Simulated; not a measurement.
**Defects and dopants in GaP**

Calculated with a plane-wave PAW code (scalar-relativistic, PAW set soft_2), not measured. The host crystal, relaxed (Kohn–Sham gap 1.45 eV):

```
Ga P
1.0
     0.00000    2.71922    2.71922
     2.71922    0.00000    2.71922
     2.71922    2.71922    0.00000
Ga P
1 1
Cartesian
  0.0000 0.0000 0.0000
  1.3596 1.3596 1.3596
```

Atoms are relaxed in small periodic supercells at the host's cell. Formation energies are those of the neutral defect, with atoms from and to the elements' standard states and no corrections; they are left out where an element with a U changes, an open 4f shell is known to end too high at times, atoms moved far or the cell holds a carrier in a band. Distances are those to the atoms of the nearest element, out to 1.25 times the shortest (mean and range); atoms of other elements can lie among them. They are left out where the atom moved off its site or the cell is too small to hold the shell. Moments under 0.05 μB aren't shown.

| defect | method | host atoms | formation energy (eV) | nearest element, host → defect (Å) | notes |
| --- | --- | --- | --- | --- | --- |
| Pb on a Ga site | PBEsol | 32 | – | 4 P: 2.35 → 2.62 | a d |
| Bi on a Ga site | PBEsol | 32 | 2.81 | 4 P: 2.35 → 2.69 | a |
| P vacancy | PBEsol | 32 | 3.57 | 4 Ga: 2.35 → 2.17 (2.16 to 2.18) | b c |
| Ga vacancy | PBEsol | 32 | – | 4 P: 2.35 → 2.24 | b d |

Notes: a, atoms kept the symmetry of the start, so a distorted state could lie lower; b, one start alone; c, the neutral cell has a partly filled level in the gap; d, the neutral cell holds a carrier in a band of the host.

Caveats: small cells.

Time and hardware: 24 of the runs behind this needed 1.1 s to 6.8 min of wall time each (median 5.6 s), on 8 threads of Arm Neoverse V1 or Arm Neoverse V2. For example: PBEsol cell relaxation (4 runs, 2 atoms), 1.3 to 1.5 s each; PBEsol phonon run (3 runs), 4.8 to 5.2 s each; PBEsol single point (4 runs, 32 atoms), 4.1 to 6.7 s each; PBEsol relaxation (9 runs, 31 to 32 atoms), 20 s to 6.8 min each. This isn't a like-for-like benchmark. The machines were shared with other jobs. The program was a development build.
